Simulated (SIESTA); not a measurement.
# TePd under changes of volume

One of the cells (21.171 Å³/atom); the others are scaled copies at fixed shape and fractional positions:

```xyz
4
Lattice="4.1521 0.0000 0.0000 -2.0760 3.5958 0.0000 0.0000 0.0000 5.6719" Properties=species:S:1:pos:R:3 pbc="T T T"
Te    2.0761    1.1986    4.2539
Te    0.0000    2.3972    1.4180
Pd    0.0000    0.0000    2.8359
Pd    0.0000    0.0000    0.0000
```

```yaml
Program: SIESTA 5.4.2
Functional: LDA
Potentials_or_basis: PseudoDojo 0.4 standard (LDA files)
Basis: DZP (energy shift 0.003 Ry; two zetas on semicore shells)
Grid_cutoff: 800 Ry
Energy_shift: 0.003 Ry
k_mesh: 7 × 7 × 5
Occupations: fermi-dirac, width 0.05 eV
Spin: no spin polarisation
```

```csv
volume (Å³/atom),energy over the lowest point (meV/atom),pressure (GPa)
19.900,?,?
20.324,8.01,4.3
20.747,0.45,1.5
21.171,0.00,-1.1
21.594,5.83,-3.3
22.018,17.23,-5.3
22.441,33.58,-7.0
```

What does the run at 19.900 Å³/atom give?

Energy over the lowest point 23.69 meV/atom; pressure 7.6 GPa.

Worked out: A Birch-Murnaghan fit of order 3 (a polynomial in V^(-2/3)) to the other rows has its minimum at 20.99 Å³/atom with B0 = V·E''(V) = 124 GPa and B' = 5.0 at fixed shape and positions, which overstates the stiffness. It gives 23.59 meV/atom at 19.900 Å³/atom, against the run's 23.69, and -dE/dV = 7.5 GPa, against 7.6.

Energies are extrapolated to zero smearing.

Caveats: the basis of atomic orbitals isn't converged, which shifts pressures, moduli and gaps.

Cost: 7 timed runs behind this (LDA single point; inputs of 4 atoms) took 3.9 to 4.6 min of wall time each (median 4.1 min), on one thread of Intel Xeon at 2.5 GHz (Skylake/Cascade Lake). Launch command of the longest: `siesta < TePd.fdf > TePd.out 2>&1`. The hosts were shared, so the times are rough.
